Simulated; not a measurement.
# TaRu (101): surface energy and levels

The task, for TaRu: compute energy, relaxation and work function or band edges of the (101) face.

Method: DFT PBE, scalar-relativistic, plane waves, PAW.

1 further run of the same task is left out (set aside as unsound or not needed). Runs told in other sessions of the task aren't counted.

## (1) The starting structure

The structure is tetragonal, space group P4/mmm (No. 123). Conventional cell: a = 3.056 Å, b = 3.056 Å, c = 3.423 Å, α = 90.00°, β = 90.00°, γ = 90.00°. Ta (site symmetry 4/mmm) has 8 Ru at 2.76 Å and 4 Ta at 3.06 Å in its first shell of neighbours. Ru (site symmetry 4/mmm) is surrounded by 8 Ta at 2.76 Å and 4 Ru at 3.06 Å.

As a file:

```cif
data_structure
_symmetry_space_group_name_H-M 'P 1'
_symmetry_Int_Tables_number 1
_cell_length_a 3.0563
_cell_length_b 3.0563
_cell_length_c 3.4226
_cell_angle_alpha 90.000
_cell_angle_beta 90.000
_cell_angle_gamma 90.000
_cell_volume 31.97
loop_
_atom_site_label
_atom_site_type_symbol
_atom_site_fract_x
_atom_site_fract_y
_atom_site_fract_z
_atom_site_occupancy
Ta1 Ta 0.50000 0.50000 0.50000 1
Ru1 Ru 0.00000 0.00000 0.00000 1
```

It is the result of an earlier relaxation at this level (volume 15.99 Å³/atom; gap on the mesh: none (metal)).

## (2) Bulk reference on the slab's mesh

Input file input.yaml:

```yaml
crystal:
  lattice:
    - [3.0563393341, 0.0, 0.0]
    - [0.0, 4.5886137094, 0.0]
    - [0.0, 2.0357368731, 2.2796897833]
  atoms:
    - { symbol: Ta, position: [0.5, 0.5, 0.0] }
    - { symbol: Ru, position: [0.0, 0.0, 0.0] }
basis:
  ecutwfc: 420
kpoints:
  mp_grid: { grid: [11, 8, 15] }
hamiltonian:
  xc: pbe
scf:
  occupations: { method: gaussian, width: 0.1 }
output:
  forces: true
  stress: true
  eigenvalues: true
```

The run is started by

```console
$ dft run input.yaml --threads 4 --pin off --max-ram 9216MiB --backend cpu --events-out ev --progress --plain --runs-dir out
```

The program printed, cut to the lines that bear on the results:

```text
Warning: crystal.symmetry: narrowed to the stabiliser of the k-point mesh — unitary ops 16 → 4; excluded 12 operations that carry a point of the 11×8×15 mesh (shift [0, 0, 0]) off the mesh (the run samples exactly the mesh kpoints.mp_grid names, as under crystal.symmetry.detect: false, [...]
Warning: RAYON_NUM_THREADS=4 ignored (pool sized by the plan → 4); use --threads N
[...]
Pseudopotentials: kind: paw
Pseudopotential: Ta, paw, valence charge 13, recommended cutoff 420 eV (normal), Ta.paw
Pseudopotential: Ru, paw, valence charge 16, recommended cutoff 420 eV (normal), Ru.paw
Functional definition: PBE
[...]
Crystal: 2 atoms, lattice volume = 31.971 Å³
Basis set: ecut = 420 eV, 643 PW (Γ), exchange–correlation on 48×64×48 points (8 copies of the dense FFT grid, shifted against one another)
Bands: 19, of which v1, the nominal top of the filled ones, is band 15 counted from 1 (14 counted from 0)
Symmetry: 4 space group operations
k-points: 366 of 1320
[...]
SCF iter   1: F=—  HF=-15811.559467 eV  |F-HF|=—  |Δ(HF+E_count)|=         —  Δρ=4.14e-3  dr2=6.84e-3  ethr=1.77e-3  ⟨swp⟩=5.0  Hψ=28619  notcnv=0
[...]
SCF iter   6: F=-15811.559879 eV  HF=-15811.559879 eV  |F-HF|=1.36e-8  |Δ(HF+E_count)|=   4.52e-8  Δρ=8.89e-6  dr2=2.48e-8  ethr=3.45e-10  ⟨swp⟩=5.1  Hψ=27118  notcnv=0
[...]
SCF converged after 6 iterations
Free energy (F): -15811.559879 eV
[...]
E sigma→0 (E₀):  -15811.554883 eV
Entropy (-TS):   -0.009993 eV (-4.996 meV/atom)
Fermi energy:    21.130025 eV
[...]
--- Forces (eV/Å), atoms counted from 1 ---
  atom   1  Ta     0.00000000     0.00000000     0.00000000
  atom   2  Ru     0.00000000     0.00000000    -0.00000000
[...]
--- Stress (GPa, compression-positive) ---
        0.233347      -0.000000       0.000000
       -0.000000      -0.136037      -0.098151
        0.000000      -0.098151       0.167477
  P = ⅓ Tr σ = 0.0883 GPa (0.883 kbar)
--- Band table (eV; the first three rows and the last of 366) ---
  k-point 0: bands = ["-51.7629", "-47.2701", "-21.7610", "-21.7199", "-21.7167", "-13.7001", "-13.5551", "-13.5542", "12.5577", "15.3954", "15.6318", "18.8234", "18.8250", "19.7188", "21.5331", "22.9414", "25.4203", "25.5253", "25.5256"]
[...]
```

Run time: 2.2 s. Hardware: 4 threads of AMD EPYC 7B13 (Zen 3), shared host; peak memory 0.54 GiB.

The bulk reference has the slab's in-plane cell, mesh and smearing. Its energy with the smearing taken to zero: -7905.7774 eV/atom.

## (3) Cutting the (101) slab

Miller indices refer to the conventional cell of the relaxed bulk, P4/mmm (No. 123): a = 3.056 Å, b = 3.056 Å, c = 3.423 Å, α = 90.00°, β = 90.00°, γ = 90.00°.

Cut from the relaxed bulk: a (101) slab, 9.1 Å thick as cut, with 15 Å of vacuum; its outer planes are TaRu (top) and TaRu (bottom).

The slab as cut. Layers, bottom to top:

```
plane  atoms per cell  height over the lowest (Å)
    1            TaRu                        0.00
    2            TaRu                        2.28
    3            TaRu                        4.56
    4            TaRu                        6.84
    5            TaRu                        9.12
```

## (4) Single point on the unrelaxed (101) slab

A dipole layer in the vacuum cancels the field that periodic copies would set up if the slab's two faces differ.

Input file input.yaml:

```yaml
crystal:
  lattice:
    - [3.0563393341, 0.0, 0.0]
    - [0.0, 4.5886137094, 0.0]
    - [0.0, 0.0, 24.1187591333]
  atoms:
    - { symbol: Ta, position: [0.5, 0.9436496515, 0.3109612712] }
    - { symbol: Ru, position: [0.0, 0.4436496515, 0.3109612712] }
    - { symbol: Ta, position: [0.5, 0.387299303, 0.4054806356] }
    - { symbol: Ru, position: [0.0, 0.887299303, 0.4054806356] }
    - { symbol: Ta, position: [0.5, 0.8309489545, 0.5] }
    - { symbol: Ru, position: [0.0, 0.3309489545, 0.5] }
    - { symbol: Ta, position: [0.5, 0.2745986061, 0.5945193644] }
    - { symbol: Ru, position: [0.0, 0.7745986061, 0.5945193644] }
    - { symbol: Ta, position: [0.5, 0.7182482576, 0.6890387288] }
    - { symbol: Ru, position: [0.0, 0.2182482576, 0.6890387288] }
basis:
  ecutwfc: 420
kpoints:
  mp_grid: { grid: [11, 8, 1] }
hamiltonian:
  xc: pbe
scf:
  occupations: { method: gaussian, width: 0.1 }
output:
  forces: true
  eigenvalues: true
  write_density: true
  write_potential: true
  elf: true
  volumetric_format: npy
efield:
  axis: 3
  dipole_correction: true
  ramp_width: 0.04
```

The run is started by

```console
$ dft run input.yaml --threads 4 --pin off --max-ram 9216MiB --backend cpu --events-out ev --progress --plain --runs-dir out
```

The program printed, cut to the lines that bear on the results:

```text
Warning: RAYON_NUM_THREADS=4 ignored (pool sized by the plan → 4); use --threads N
[...]
Pseudopotentials: kind: paw
Pseudopotential: Ta, paw, valence charge 13, recommended cutoff 420 eV (normal), Ta.paw
Pseudopotential: Ru, paw, valence charge 16, recommended cutoff 420 eV (normal), Ru.paw
Functional definition: PBE
[...]
Crystal: 10 atoms, lattice volume = 338.250 Å³
Basis set: ecut = 420 eV, 6605 PW (Γ), exchange–correlation on 48×64×324 points (8 copies of the dense FFT grid, shifted against one another)
Bands: 87, of which v1, the nominal top of the filled ones, is band 73 counted from 1 (72 counted from 0)
Symmetry: 2 space group operations
k-points: 30 of 88 (time reversal used)
[...]
SCF iter   1: F=—  HF=-79053.694230 eV  |F-HF|=—  |Δ(HF+E_count)|=         —  Δρ=4.30e-3  dr2=1.21e-1  ethr=1.77e-3  p=0.000 e·Å  D=6.83e-13 V/Å  ΔV_dip=-0.00 eV  dr2_dipole=1.95e-7  V_vac-E_F(+/−)=4.66/4.66 eV  ⟨swp⟩=8.0  Hψ=12172  notcnv=0
[...]
WARN: The output density's exchange-correlation potential varies sharply where the density is thin. Do not read a vacuum level from v_tot or v_xc, or from such a field of the output density. On a cell that repeats whose density bears no net charge and no dipole along the vacuum's axis use [...]
SCF converged after 8 iterations
Free energy (F): -79053.688493 eV
[...]
E sigma→0 (E₀):  -79053.660405 eV
Entropy (-TS):   -0.056176 eV (-5.618 meV/atom)
Fermi energy:    7.523017 eV
Dipole field:    D = -0.000009 V/Å  (p = -0.000017 e·Å, saw-weighted, corrected)
Work function:   Φ+ = 4.7681 eV   Φ− = 4.7679 eV
Levels:          The Fermi level and band energies are counted from a zero that moves with the ramp; work functions are not
[...]
--- Forces (eV/Å), atoms counted from 1 ---
  atom   1  Ta     0.00000000    -0.48859971    -0.14699297
  atom   2  Ru     0.00000000    -0.05647550     1.36183185
  atom   3  Ta     0.00000000     0.09967651    -0.90198110
  atom   4  Ru     0.00000000     0.25122561    -0.41340076
  atom   5  Ta     0.00000000    -0.00000716     0.00001245
  atom   6  Ru     0.00000000     0.00000434     0.00000774
  atom   7  Ta     0.00000000    -0.09966148     0.90195667
  atom   8  Ru     0.00000000    -0.25123755     0.41339041
[...]
--- Band table (eV; the first three rows and the last of 30) ---
[...]
```

Wall time 24 s (4 threads of AMD EPYC 7B13 (Zen 3), shared host); peak memory 1.3 GiB.

This gives work function 4.77 eV.

Density in a lattice plane of the grid's cell (edges 3.06 and 4.59 Å, at 0.311 of the third edge), which holds Ta and Ru.

Ten even steps from '0' (0.25 e/Å³) to '9' (9.99 e/Å³):
```
0000134333431000
0000134434431000
0000023343320000
0000001222100000
0000000000000000
0000000000000000
0000000000000000
2210000000000012
6542000000000245
9863100000001368
9974100000001479
9974100000001479
7652000000000256
3321000000000123
1000000000000000
0000000000000000
0000000000000000
0000001121100000
0000013333310000
0000124444421000
```
Columns run along the first of these edges and rows up along the second, over one cell in 16 and 20 even steps from the bottom left corner. Atoms in the plane (fractional): Ta at (0.50, 0.94), Ru at (0.00, 0.44).

ELF in the same plane.

Values, 12 rows by 8 columns:
```
0.32 0.16 0.58 0.59 0.09 0.59 0.58 0.16
0.43 0.24 0.38 0.72 0.68 0.72 0.38 0.24
0.41 0.37 0.24 0.32 0.41 0.32 0.24 0.37
0.30 0.31 0.32 0.28 0.25 0.28 0.32 0.31
0.59 0.56 0.33 0.32 0.42 0.32 0.33 0.56
0.46 0.67 0.43 0.21 0.38 0.21 0.43 0.67
0.31 0.64 0.44 0.19 0.36 0.19 0.44 0.64
0.64 0.65 0.36 0.27 0.41 0.27 0.36 0.65
0.38 0.35 0.30 0.33 0.34 0.33 0.30 0.35
0.33 0.35 0.28 0.22 0.23 0.22 0.28 0.35
0.48 0.31 0.28 0.64 0.70 0.64 0.28 0.31
0.36 0.17 0.54 0.67 0.29 0.67 0.54 0.17
```
Columns run along the first of these edges and rows up along the second, over one cell in 8 and 12 even steps from the bottom left corner. Atoms in the plane (fractional): Ta at (0.50, 0.94), Ru at (0.00, 0.44).

Both are smooth fields of the valence electrons: close to the nuclei they are not physical.

The highest ELF values outside the cores: 0.68 between the atoms, 1.8 Å from Ru.

(Part 1 of 2 ends here.)
